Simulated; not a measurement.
The system is MoPt.

```
CELL_PARAMETERS angstrom
2.82147 0.00000 0.00000
-1.41074 2.44347 0.00000
0.00000 0.00000 4.52709
ATOMIC_POSITIONS crystal
Pt 0.33333 0.66667 0.50000
Mo 0.66667 0.33333 0.00000
```

The cell comes from a database or a generator and needn't be the stable form of this composition.

```yaml
Program: an electronic-structure code
Task: relaxation of cell and atoms
Functional: r2SCAN
Potentials_or_basis: built-in PAW
Cutoff: "500 eV (not typed: the program's choice for these potentials)"
k_mesh: 11 × 11 × 6
Occupations: fermi-dirac, width 0.05 eV
Spin: no spin polarisation
```

At the start: volume 15.61 Å³/atom.

**Question.** Where does the relaxation end?

**Answer.** It ends after 5 steps and the volume is 15.23 Å³/atom (-2.4 %); space group P-6m2 (No. 187, to 0.05 Å).

The path:
| step | energy change (eV) | largest force (eV/Å) | volume (Å³) |
| --- | --- | --- | --- |
| 1 | 0.0000 | 0.0000 | 31.21 |
| 2 | -0.0167 | 0.0000 | 30.53 |
| 3 | -0.0170 | 0.0000 | 30.45 |
| 4 | -0.0170 | 0.0000 | 30.45 |
| 5 | -0.0166 | 0.0000 | 30.45 |

Final structure:
```
CELL_PARAMETERS angstrom
2.79209 0.00000 0.00000
-1.39604 2.41802 0.00000
0.00000 0.00000 4.51047
ATOMIC_POSITIONS crystal
Pt 0.33333 0.66667 0.50000
Mo 0.66667 0.33333 0.00000
```

Caveat: the plane-wave basis is chosen anew once the cell has moved, so the energies of steps on either side of that aren't comparable; the PAW data sets come from PBE, with cores solved anew for the run's functional, which leaves a small shift of forces and pressure.

The r2SCAN cell relaxation behind this (2 atoms in its input) needed 52 s of wall time on 2 threads of Arm Neoverse N1, with a peak memory of 0.46 GiB. Launch command: `dft run input.yaml --threads 2 --pin off --max-ram 5632MiB --backend cpu --events-out ev --progress --plain --runs-dir out`. The host was shared with other jobs. The program was a development build.
